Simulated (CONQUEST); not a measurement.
# MoSe2: equation of state with PBE

Crystal: MoSe2.

```xyz
12
Lattice="3.2880 0.0000 0.0000 0.0000 5.6950 0.0000 0.0000 0.0000 12.9000" Properties=species:S:1:pos:R:3 pbc="T T T"
Mo    0.0000    1.8983    3.2250
Mo    1.6440    4.7458    3.2250
Mo    0.0000    3.7967    9.6750
Mo    1.6440    0.9492    9.6750
Se    0.0000    1.8983    8.0625
Se    1.6440    4.7458    8.0625
Se    0.0000    3.7967    1.6125
Se    1.6440    0.9492    1.6125
Se    0.0000    1.8983   11.2875
Se    1.6440    4.7458   11.2875
Se    0.0000    3.7967    4.8375
Se    1.6440    0.9492    4.8375
```

```yaml
Program: CONQUEST 1.3
Task: equation of state
Functional: PBE
Potentials_or_basis: PseudoDojo NC PBE, DZ, grid of 32 × 60 × 128 points
k_mesh: 8 × 5 × 2
Occupations: fermi-dirac, width 0.05 eV
Spin: no spin polarisation
Solver: diagonalisation
SCF_tolerance: 1e-06
```

| Item | Value |
| --- | --- |
| Equilibrium volume | 22.02 Å³/atom (rough: see the caveat) |
| Bulk modulus at fixed shape and positions | 122 GPa (rough) |

Energy against volume, from the lowest point:
| volume (Å³/atom) | energy (meV/atom) |
| --- | --- |
| 18.922 | 212.76 |
| 19.324 | 152.37 |
| 19.727 | 103.53 |
| 20.129 | 64.74 |
| 20.532 | 35.14 |
| 20.935 | 13.90 |
| 21.337 | 0.00 |

All runs of the series together: 30 min on 1 thread of Intel(R) Xeon(R) Platinum 8124M CPU @ 3.00GHz (Skylake/Cascade Lake), on a shared host.

Caveat: the minimum lies near or beyond the end of the volumes run; the atomic basis is small; the cell was scaled at fixed shape and fractional positions, which overstates the stiffness of a crystal with free parameters, most of all of layers and chains; this functional lacks dispersion, which binds the layers, so the pressure and a relaxed spacing across them are unreliable; the basis of atomic orbitals isn't converged, which shifts pressures, moduli and gaps.
